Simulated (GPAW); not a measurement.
Wanted: an ASE script for a GPAW 26.7.0 run.

- Task: relaxation of cell and atoms
- Functional: BLYP
- Potentials or basis: PAW data sets generated in the run's folder for this functional
- Cutoff: 600 eV
- Basis: pw
- k mesh: 12 × 12 × 12
- Occupations: fermi-dirac, width 0.05 eV
- Spin: no spin polarisation
- Target pressure: 10 GPa
- Eigensolver: davidson
- Maxiter: 150
- Optimizer: FIRE
- Fmax: 0.01 eV/Å
- Max steps: 40
- Target pressure: 10 GPa
- Convergence: density=1e-05 forces=0.0001

The structure of Rh lies in Rh.xyz:

```xyz
1
Lattice="0.0000000000 1.8978500000 1.8978500000 1.8978500000 0.0000000000 1.8978500000 1.8978500000 1.8978500000 0.0000000000" Properties=species:S:1:pos:R:3 pbc="T T T"
Rh     0.0000000000      0.0000000000      0.0000000000
```

These files were run (other wordings do the same):

run.py

```python
from ase.filters import FrechetCellFilter
from ase.io import read, write
from ase.optimize import FIRE
from ase.units import GPa
from gpaw import GPAW, PW, setup_paths

setup_paths.insert(0, '.')

atoms = read('Rh.xyz')

calc = GPAW(mode=PW(600),
            xc='BLYP',
            kpts={'size': (12, 12, 12), 'gamma': True},
            occupations={'name': 'fermi-dirac', 'width': 0.05},
            nbands=16,
            convergence={'density': 1e-05, 'forces': 0.0001},
            eigensolver='davidson',
            maxiter=150,
            txt='gpaw.txt')
atoms.calc = calc
opt = FIRE(FrechetCellFilter(atoms, scalar_pressure=10 * GPa), trajectory='relax.traj', logfile='-')
done = opt.run(fmax=0.01, steps=40)
calc.write('gs.gpw')
write('result.traj', atoms)
print('Converged:', done)
print('Cell:', atoms.cell.cellpar().round(4))
print('Volume:', round(atoms.get_volume(), 4))
print(atoms.get_scaled_positions().round(5))
```

Potentials or basis: PAW data sets generated in the run's folder for this functional, pw.

The run is started by

```console
$ gpaw-setup -f BLYP Rh
$ OMP_NUM_THREADS=1 python run.py
```

It gave:

```
Relaxed volume                                         : 14.26 Å³/atom
Relaxed cell                                           : a = 2.722 Å, b = 2.722 Å, c = 2.722 Å, α = 60.00°, β = 60.00°, γ = 60.00°
Space group after relaxing (to 0.05 Å)                 : Fm-3m (No. 225)
Energy change on relaxing (the enthalpy is what falls) : -57.5 meV/atom
Ionic steps                                            : 14
Pressure after relaxing                                : 10.0 GPa
Band gap on the k mesh                                 : none (metal or under the smearing width)
```

Caveat: the real-space grid changes only in steps as the cell moves.

It took 76 s on 1 thread of Arm Neoverse V2 (shared host), peak memory 0.23 GiB.
